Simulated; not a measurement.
Geometry optimisation: input, command and trajectory.

```yaml
crystal:
  lattice:
    - [4.3883996199, 0.0, 0.0]
    - [-2.19419981, 3.8004655528, 0.0]
    - [0.0, 0.0, 5.1909970748]
  atoms:
    - { symbol: Ti, position: [0.3333333333, 0.6666666667, 0.75] }
    - { symbol: Ti, position: [0.6666666667, 0.3333333333, 0.25] }
    - { symbol: Ti, position: [0.0, 0.0, 0.0] }
    - { symbol: Ti, position: [0.0, 0.0, 0.5] }
    - { symbol: Sn, position: [0.3333333333, 0.6666666667, 0.25] }
    - { symbol: Sn, position: [0.6666666667, 0.3333333333, 0.75] }
basis:
  ecutwfc: 500
kpoints:
  mp_grid: { grid: [12, 12, 8] }
hamiltonian:
  xc: r2scan
scf:
  occupations: { method: gaussian, width: 0.1 }
output:
  forces: true
  stress: true
  eigenvalues: true
relax:
  adjacent_minimum: "off"
  f_tol: 0.008
  max_steps: 50
  cell: { stress_tol: 0.08, p_target: 50.0 }
```

```bash
dft run input.yaml --threads 1 --pin off --max-ram 2560MiB --backend cpu --events-out ev --progress --plain --runs-dir out
```

Method: DFT r2SCAN, scalar-relativistic, plane waves, PAW.

Of 5 frames 4 are shown, positions in Å and forces in eV/Å; the SCF threshold varies from step to step. Steps run on the plane waves of an earlier cell, with a Pulay correction in the pressure. The basis is chosen afresh for the last frame, the zero of the energies, and at times for earlier ones too; energy and pressure can step there, also at an unchanged geometry. Where two frames share a geometry here, they differ by under 2 meV/atom and 0.3 GPa. The relaxation lowers the enthalpy F + PV at the target pressure, so the free energy itself can rise. The mark taken_back stands on steps that the optimiser undid.

```xyz
6
Lattice="4.3884 0.0000 0.0000 -2.1942 3.8005 0.0000 0.0000 0.0000 5.1910" Properties=species:S:1:pos:R:3:forces:R:3 pbc="T T T" step=1 free_energy_over_end_meV_per_atom=-68.86 pressure_GPa=45.22
Ti    0.0000    2.5336    3.8932    0.0000    0.0000    0.0000
Ti    2.1942    1.2668    1.2977    0.0000    0.0000    0.0000
Ti    0.0000    0.0000    0.0000    0.0000    0.0000    0.0000
Ti    0.0000    0.0000    2.5955    0.0000    0.0000    0.0000
Sn    0.0000    2.5336    1.2977    0.0000    0.0000    0.0000
Sn    2.1942    1.2668    3.8932    0.0000    0.0000    0.0000
6
Lattice="4.3347 0.0000 0.0000 -2.1674 3.7540 0.0000 0.0000 0.0000 5.1152" Properties=species:S:1:pos:R:3:forces:R:3 pbc="T T T" step=2 free_energy_over_end_meV_per_atom=108.21 pressure_GPa=57.36 taken_back
Ti    0.0000    2.5027    3.8364    0.0000    0.0000    0.0000
Ti    2.1674    1.2513    1.2788    0.0000    0.0000    0.0000
Ti    0.0000    0.0000    0.0000    0.0000    0.0000    0.0000
Ti    0.0000    0.0000    2.5576    0.0000    0.0000    0.0000
Sn    0.0000    2.5027    1.2788    0.0000    0.0000    0.0000
Sn    2.1674    1.2513    3.8364    0.0000    0.0000    0.0000
6
Lattice="4.3688 0.0000 0.0000 -2.1844 3.7835 0.0000 0.0000 0.0000 5.1558" Properties=species:S:1:pos:R:3:forces:R:3 pbc="T T T" step=3 free_energy_over_end_meV_per_atom=-2.09 pressure_GPa=49.88
Ti    0.0000    2.5223    3.8668    0.0000    0.0000    0.0000
Ti    2.1844    1.2612    1.2889    0.0000    0.0000    0.0000
Ti    0.0000    0.0000    0.0000    0.0000    0.0000    0.0000
Ti    0.0000    0.0000    2.5779    0.0000    0.0000    0.0000
Sn    0.0000    2.5223    1.2889    0.0000    0.0000    0.0000
Sn    2.1844    1.2612    3.8668    0.0000    0.0000    0.0000
6
Lattice="4.3689 0.0000 0.0000 -2.1845 3.7836 0.0000 0.0000 0.0000 5.1530" Properties=species:S:1:pos:R:3:forces:R:3 pbc="T T T" step=5 free_energy_over_end_meV_per_atom=0.00 pressure_GPa=50.01
Ti    0.0000    2.5224    3.8648    0.0000    0.0000    0.0000
Ti    2.1845    1.2612    1.2883    0.0000    0.0000    0.0000
Ti    0.0000    0.0000    0.0000    0.0000    0.0000    0.0000
Ti    0.0000    0.0000    2.5765    0.0000    0.0000    0.0000
Sn    0.0000    2.5224    1.2883    0.0000    0.0000    0.0000
Sn    2.1845    1.2612    3.8648    0.0000    0.0000    0.0000
```

Time: 4.3 min on 1 thread of Arm Neoverse V1, on a shared host, peak memory 0.81 GiB.